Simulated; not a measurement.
Debugging a single point of ZnCd₃S₄, space group P-43m (the Python package of the program (0.2.0)).

`scf_zncd3s4.py`
```python
"""Self-consistent field of ZnCd3S4 at the given structure."""

from pathlib import Path
import json
import sys

import dft
import numpy as np

lattice = dft.Lattice.of(
    (5.759546, 0.0, 0.0),
    (0.0, 5.759546, 0.0),
    (0.0, 0.0, 5.759546),
)
sites = [
    ("Zn", (0.0, 0.0, 0.0)),
    ("Cd", (0.0, 0.5, 0.5)),
    ("Cd", (0.5, 0.5, 0.0)),
    ("Cd", (0.5, 0.0, 0.5)),
    ("S", (0.763609, 0.763609, 0.236391)),
    ("S", (0.763609, 0.236391, 0.763609)),
    ("S", (0.236391, 0.763609, 0.763609)),
    ("S", (0.236391, 0.236391, 0.236391)),
]
cell = dft.Crystal(lattice=lattice)
for symbol, position in sites:
    cell = cell.atom(symbol, position)

# functional, basis and sampling
calculation = (
    cell
    .functional("r2SCAN")
    .occupations("Fixed")
    .kpoints(3, 3, 3)
    .basis(600)
    .density()
    .forces()
)
try:
    done = calculation.run()
except dft.NonConvergedError as error:
    sys.exit(f"no convergence: {error}")
except dft.RefusalError as error:
    sys.exit(f"input refused: {error}")
report = done.report

energy = report["free_energy_ev"]
print("ZnCd3S4: {:.6f} eV = {:.6f} Ry = {:.6f} Ha".format(energy, energy / 13.605693, energy / 27.211386))
print("Fermi level {:.4f} eV, {} k-points, {} symmetry operations".format(report["fermi_energy_ev"], report["n_kpoints"], report["n_symmetry_ops"]))

keep = ["free_energy_ev", "energy_sigma0_ev", "fermi_energy_ev", "n_iterations", "converged", "magnetization_mub", "n_kpoints"]
with open("zncd3s4.json", "w") as handle:
    json.dump({key: report[key] for key in keep}, handle, indent=1)

lines = ["| quantity | value |", "|---|---|"]
lines.append(f"| free energy per atom | {report['free_energy_ev'] / len(done.lattice.sites):.4f} eV |")
lines.append(f"| Fermi level | {report['fermi_energy_ev']:.3f} eV |")
lines.append(f"| volume per atom | {report['setup']['cell_volume_ang3'] / len(done.lattice.sites):.3f} A^3 |")
lines.append(f"| valence electrons | {report['n_electrons']:g} |")
Path("summary.md").write_text("\n".join(lines) + "\n")

rho = done.density()
total = sum(ch.density_e_per_ang3 for ch in rho.channels[:2]) if len(rho.channels) < 3 else rho.channels[0].density_e_per_ang3
print("grid", rho.dims, "electrons", round(float(total.mean() * rho.cell_volume_ang3), 4))
profile = total.mean(axis=(1, 2))
print("planar average along grid axis 0 (e/A^3):")
print(np.array2string(profile[:: max(len(profile) // 16, 1)], precision=4))

# forces in eV per angstrom
print("forces (eV/A)")
for site, force in zip(done.lattice.sites, report["forces_ev_ang"]):
    print(f"  {site.symbol:2s} {force[0]:9.4f} {force[1]:9.4f} {force[2]:9.4f}")
```

Running `python scf_zncd3s4.py` prints:
```text
Traceback (most recent call last):
  File "scf_zncd3s4.py", line 32, in <module>
    .functional("r2SCAN")
     ^^^^^^^^^^
AttributeError: 'Crystal' object has no attribute 'functional'
```

What is wrong, and how is it mended?

The fault: settings are called on the crystal, without .calculation(). Mended:

```diff
--- before
+++ after
@@ -30,3 +30,3 @@
 calculation = (
-    cell
+    cell.calculation()
     .functional("r2SCAN")
```

With that change:

Running `python scf_zncd3s4.py` prints:
```text
ZnCd3S4: -31760.189547 eV = -2334.330897 Ry = -1167.165449 Ha
Fermi level 6.1926 eV, 4 k-points, 24 symmetry operations
grid (48, 48, 48) electrons 96.0
planar average along grid axis 0 (e/A^3):
[1.1504 0.6249 0.2993 0.268  0.257  0.2578 0.3061 0.795  1.275  0.795
 0.3061 0.2578 0.257  0.268  0.2993 0.6249]
forces (eV/A)
  Zn   -0.0000    0.0000   -0.0000
  Cd   -0.0000    0.0000   -0.0000
  Cd   -0.0000   -0.0000   -0.0000
  Cd   -0.0000   -0.0000    0.0000
  S    -0.0058   -0.0058    0.0058
  S    -0.0058    0.0058   -0.0058
  S     0.0058   -0.0058   -0.0058
  S     0.0058    0.0058    0.0058
```

`summary.md`, as written:
```text
| quantity | value |
|---|---|
| free energy per atom | -3970.0237 eV |
| Fermi level | 6.193 eV |
| volume per atom | 23.882 A^3 |
| valence electrons | 96 |
```

File `zncd3s4.json` afterwards:
```json
{
 "free_energy_ev": -31760.189546878748,
 "energy_sigma0_ev": -31760.189546878748,
 "fermi_energy_ev": 6.192631848555353,
 "n_iterations": 8,
 "converged": true,
 "magnetization_mub": 0.0,
 "n_kpoints": 4
}
```

What to keep in mind:
- Total energies depend on the potentials; only differences at equal settings carry meaning.
- With fixed filling the reported Fermi level is the top filled level among the k-points of the SCF.
- An absolute Fermi energy rests on an arbitrary zero of the periodic potential and has no direct meaning.
- Densities and potentials on the grid are those of the valence electrons, and inside the cores they hang on the potentials used.
- This cell is a computed structure, which may not be the phase found in nature.
- The whole script took 10 s on 1 thread of Arm Neoverse V2, on a shared host, peak memory 0.92 GiB.
